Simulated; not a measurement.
# GeSe2: course of a relaxation

Theory: DFT PBEsol, scalar-relativistic, plane waves, PAW. Settings: 420 eV cutoff, 6×6×6 k-mesh, Gaussian smearing of 0.10 eV, no spin polarisation.

What was changed: 3 of 3 Sn sites taken by Ge, cell and atoms relaxed.

Command:

```bash
dft run input.yaml --threads 2 --pin off --max-ram 5120MiB --backend cpu --events-out ev --progress --plain --runs-dir out
```

Input:

```yaml
crystal:
  lattice:
    - [0.0, 0.0, -6.1302329204]
    - [-5.362772253, -3.0961980039, 0.0]
    - [0.0, 6.1923960078, 0.0]
  atoms:
    - { symbol: Ge, position: [1.0, 0.0, 0.0] }
    - { symbol: Ge, position: [1.0, 0.3333333333, 0.6666666667] }
    - { symbol: Ge, position: [1.0, 0.6666666667, 0.3333333333] }
    - { symbol: Se, position: [0.2464502157, 0.3333333333, 0.3333333333] }
    - { symbol: Se, position: [0.2464502157, 0.6666666667, 1.0] }
    - { symbol: Se, position: [0.2464502157, 1.0, 0.6666666667] }
    - { symbol: Se, position: [0.7535497843, 0.6666666667, 0.6666666667] }
    - { symbol: Se, position: [0.7535497843, 1.0, 0.3333333333] }
    - { symbol: Se, position: [0.7535497843, 0.3333333333, 1.0] }
basis:
  ecutwfc: 420
kpoints:
  mp_grid: { grid: [6, 6, 6] }
hamiltonian:
  xc: pbesol
scf:
  occupations: { method: gaussian, width: 0.1 }
output:
  forces: true
  stress: true
  eigenvalues: true
relax:
  adjacent_minimum: "off"
  f_tol: 0.015
  max_steps: 60
  cell: { stress_tol: 0.15 }
```

F is the free energy. Steps run on the plane waves of an earlier cell, but the last one, and at times one on the way, on a freshly chosen basis, so a repeated geometry can differ a little in energy.

Steps:

| step | F − F(1) (eV) | largest force component (eV/Å) | V (Å³/atom) | P (GPa) |
| --- | --- | --- | --- | --- |
| 1 | 0.0000 | 0.014 | 22.619 | -0.02 |
| 2 | 0.0006 | 0.038 | 22.666 | -0.03 |
| 3 | -0.0002 | 0.000 | 22.617 | 0.00 |
| 4 | -0.0002 | 0.000 | 22.617 | 0.00 |

Relaxed structure:

```cif
data_structure
_symmetry_space_group_name_H-M 'P 1'
_symmetry_Int_Tables_number 1
_cell_length_a 6.1242
_cell_length_b 6.1951
_cell_length_c 6.1951
_cell_angle_alpha 120.000
_cell_angle_beta 90.000
_cell_angle_gamma 90.000
_cell_volume 203.55
loop_
_atom_site_label
_atom_site_type_symbol
_atom_site_fract_x
_atom_site_fract_y
_atom_site_fract_z
_atom_site_occupancy
Ge1 Ge 0.00000 0.00000 0.00000 1
Ge2 Ge 0.00000 0.33333 0.66667 1
Ge3 Ge 0.00000 0.66667 0.33333 1
Se1 Se 0.24640 0.33333 0.33333 1
Se2 Se 0.24640 0.66667 0.00000 1
Se3 Se 0.24640 0.00000 0.66667 1
Se4 Se 0.75360 0.66667 0.66667 1
Se5 Se 0.75360 0.00000 0.33333 1
Se6 Se 0.75360 0.33333 0.00000 1
```

The structure is trigonal, space group P-3m1 (No. 164). The conventional cell has a = 3.577 Å, b = 3.577 Å, c = 6.124 Å, α = 90.00°, β = 90.00°, γ = 120.00°. Ge (site symmetry -3m) is surrounded by 6 Se at 2.56 Å. Around Se (site symmetry 3m) lie 3 Ge at 2.56 Å.

The run converged. It took 32 s on 2 threads of AMD EPYC 9R45 96-Core Processor (Zen 5) (shared host), peak memory 0.87 GiB.